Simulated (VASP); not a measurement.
# HfS₂: convergence, deformation potentials

HfS₂, P-3m1 (no. 164), 3 atoms in the cell. PBE, strained cells; PAW potentials Hf_pv, S (PBE set). VASP 6.6.1.

Wanted: gap against ln V within 0.1 eV.

The series start from Relative volume step: 0.02; Cutoff (eV): 330; k-point spacing (1/Å): 0.3. Each series keeps the choices made before it, and each single choice may use up half of a tolerance. Times cover all steps of a run.

## Relative volume step

| Relative volume step | Gap against ln V (eV) | Time (s) |
|---|---|---|
| 0.06 | no result | 117 |
| 0.02 | 4.23 | 101 |
| 0.01 (reference) | 4.21 | 99 |

Chosen: 0.02, the loosest value from which every tighter one stays within half of the tolerance.

## Cutoff (eV)

| Cutoff (eV) | Gap against ln V (eV) | Time (s) |
|---|---|---|
| 210 | 4.12 | 90 |
| 260 | 4.20 | 91 |
| 330 | 4.23 | 101 |
| 420 (reference) | 4.22 | 112 |

Chosen: 260.

## k-point spacing (1/Å)

| k-point spacing (1/Å) | Gap against ln V (eV) | Time (s) |
|---|---|---|
| 0.9 | 3.68 | 86 |
| 0.5 | 4.20 | 87 |
| 0.3 | 4.20 | 91 |
| 0.2 (reference) | 4.35 | 111 |

Chosen: 0.2; the next looser run is off by more than half of the tolerance, so convergence isn't shown beyond this value.

## All choices together

| Input | Gap against ln V (eV) | Time (s) |
|---|---|---|
| quick settings (naive) | 4.20 | 76 |
| chosen settings | 4.35 | 111 |
| reference settings throughout | 4.36 | 131 |

The chosen settings stay within the tolerance of the reference run, but the reference itself isn't shown to be converged in: k-point spacing (1/Å).

## The input

INCAR.step1:
```
SYSTEM = HfS2
ALGO = Normal
EDIFF = 1E-7
EDIFFG = -0.005
ENCUT = 390
IBRION = 2
ISIF = 3
ISMEAR = 0
KPAR = 4
LASPH = .True.
LCHARG = .False.
LREAL = .False.
LWAVE = .False.
NELM = 100
NSW = 30
PREC = Accurate
SIGMA = 0.05
```

INCAR.step2, as INCAR.step1 but for:
```
- EDIFF = 1E-7
- ENCUT = 390
- ISIF = 3
- NSW = 30
+ EDIFF = 1E-6
+ ENCUT = 260
+ NSW = 15
```

KPOINTS.step1:
```
k-points
0
Gamma
  7 7 4
```

KPOINTS.step2:
```
Automatic mesh
0
Gamma
  10 10 6
  0 0 0
```

POSCAR.step1:
```
HfS2
1.0
    3.6396641800      0.0000000000      0.0000000000
   -1.8198320900      3.1520416400      0.0000000000
    0.0000000000      0.0000000000      6.0555624700
Hf S
1 2
Direct
    0.0000000000      0.0000000000      0.0000000000
    0.3333333300      0.6666666700      0.2360479500
    0.6666666700      0.3333333300      0.7639520500
```

POSCAR.step2:
```
HfS2
1.0
    3.6453318845      0.0000000000      0.0000000000
   -1.8226659422      3.1569500161      0.0000000000
    0.0000000000      0.0000000000      6.6156655366
Hf S
1 2
Direct
    0.0000000000      0.0000000000      0.0000000000
    0.3333333300      0.6666666700      0.2182241540
    0.6666666700      0.3333333300      0.7817758460
```

POSCAR.step3:
```
HfS2
1.0
    3.6694738588      0.0000000000      0.0000000000
   -1.8347369294      3.1778575791      0.0000000000
    0.0000000000      0.0000000000      6.6594791679
Hf S
1 2
Direct
    0.0000000000      0.0000000000      0.0000000000
    0.3333333300      0.6666666700      0.2182241540
    0.6666666700      0.3333333300      0.7817758460
```

POSCAR.step4:
```
HfS2
1.0
    3.6208658327      0.0000000000      0.0000000000
   -1.8104329163      3.1357617937      0.0000000000
    0.0000000000      0.0000000000      6.5712637589
Hf S
1 2
Direct
    0.0000000000      0.0000000000      0.0000000000
    0.3333333300      0.6666666700      0.2182241540
    0.6666666700      0.3333333300      0.7817758460
```

Commands (each step's output is kept before the next begins):
```
cat potpaw_PBE.64/Hf_pv/POTCAR potpaw_PBE.64/S/POTCAR > POTCAR
cp INCAR.step1 INCAR
cp KPOINTS.step1 KPOINTS
cp POSCAR.step1 POSCAR
mpirun -np 4 vasp_std > vasp.out
rm WAVECAR CHG
cp INCAR.step2 INCAR
cp KPOINTS.step2 KPOINTS
cp POSCAR.step2 POSCAR
mpirun -np 4 vasp_std > vasp.out
rm WAVECAR CHG
cp POSCAR.step3 POSCAR
mpirun -np 4 vasp_std > vasp.out
rm WAVECAR CHG
cp POSCAR.step4 POSCAR
mpirun -np 4 vasp_std > vasp.out
```

The chosen input took VASP 6.6.1 111 s on 4 cores (Intel Xeon Platinum 8259CL @ 2.50GHz (Skylake/Cascade Lake)), a shared host.
